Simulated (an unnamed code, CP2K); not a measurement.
## PtSn2: energy against volume and a worked fit

```cif
data_structure
_symmetry_space_group_name_H-M 'Fm-3m'
_symmetry_Int_Tables_number 225
_cell_length_a 6.4250
_cell_length_b 6.4250
_cell_length_c 6.4250
_cell_angle_alpha 90.000
_cell_angle_beta 90.000
_cell_angle_gamma 90.000
_cell_volume 265.23
loop_
_atom_site_label
_atom_site_type_symbol
_atom_site_symmetry_multiplicity
_atom_site_Wyckoff_symbol
_atom_site_fract_x
_atom_site_fract_y
_atom_site_fract_z
_atom_site_occupancy
Pt1 Pt 4 a 0.00000 0.00000 0.00000 1
Sn1 Sn 8 c 0.75000 0.75000 0.25000 1
```

The cell was scaled at fixed shape and fractions and run with CP2K, GTH_POTENTIALS Pt GTH-PADE-q18, Sn GTH-PADE-q4; TZVP-MOLOPT-PBE-GTH basis; LDA, k mesh 7 × 7 × 7 on the cell of 3 atoms, fermi-dirac occupations of 0.05 eV, no spin polarisation, no spin-orbit coupling. Energies are those that the program minimises, any entropy of the smearing included. For a metal such a mesh isn't converged to the digits shown.

```csv
V (Å³/atom),energy over the lowest row (meV/atom)
20.7762,1.55
21.2182,0.00
21.6603,5.89
22.1023,18.42
22.5444,36.88
22.9864,?
23.4285,89.11
```

**Question.** Fit the third-order Birch-Murnaghan form, give V0, B0 and B′, and predict the energy left open.

**Answer.** With y = (V0/V)^(2/3), E = E0 + (9 V0 B0/16) [(y - 1)³ B′ + (y - 1)² (6 - 4y)]. Least squares through the rows shown give V0 = 21.0831 Å³/atom, E0 = -0.35 meV, B0 = 133.0 GPa (1 eV/Å³ = 160.218 GPa) and B′ = 4.43, with a largest miss of 0.01 meV. At V = 22.9864 the form with these constants gives 60.63 meV; the run gave 60.65 meV an atom. Other set-ups at this level, from all their volumes (Å³/atom, GPa): unnamed code, all-electron LAPW, scalar-relativistic: V0 21.930, B0 117.4.

Wall time with 3 atoms in the input: LDA equation of state in the unnamed code, 44 s on 2 threads of AMD EPYC 7R43 (Zen 3). Time covers all that its run computed. The hosts were shared, and the unnamed code was a development build.
